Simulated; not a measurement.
A plane-wave DFT run (scalar-relativistic PAW potentials unless the input names others): input and command.

```yaml
crystal:
  lattice:
    - [0.0, 2.7910907229, 2.7910907229]
    - [2.7910907229, 0.0, 2.7910907229]
    - [2.7910907229, 2.7910907229, 0.0]
  atoms:
    - { symbol: Xx, position: [0.5, 0.5, 0.5] }
    - { symbol: As, position: [0.0, 0.0, 0.0] }
basis:
  ecutwfc: 420
kpoints:
  mp_grid: { grid: [12, 12, 12] }
hamiltonian:
  xc: pbe
scf:
  occupations: { method: gaussian, width: 0.1 }
  max_iter: 50
output:
  forces: true
  eigenvalues: true
  stress: true
```

```bash
dft run input.yaml --threads 1 --pin off --max-ram 2560MiB --backend cpu --events-out ev --progress --plain --runs-dir out
```

**Question.** What is wrong with this input?

**Answer.** The program refuses it, because of an unknown element (crystal.atoms[0].symbol: "Y" → "Xx"). With the sound run's settings it is accepted.

Abridged log:
```
Error: YAML parse error: error: line 7 column 17: `Xx` is not an element symbol (H … Og, case-exact)
 --> <input>:7:17
  |
5 |     - [2.7910907229, 2.7910907229, 0.0]
6 |   atoms:
7 |     - { symbol: Xx, position: [0.5, 0.5, 0.5] }
  |                 ^ `Xx` is not an element symbol (H … Og, case-exact)
8 |     - { symbol: As, position: [0.0, 0.0, 0.0] }
9 | basis:
  |
```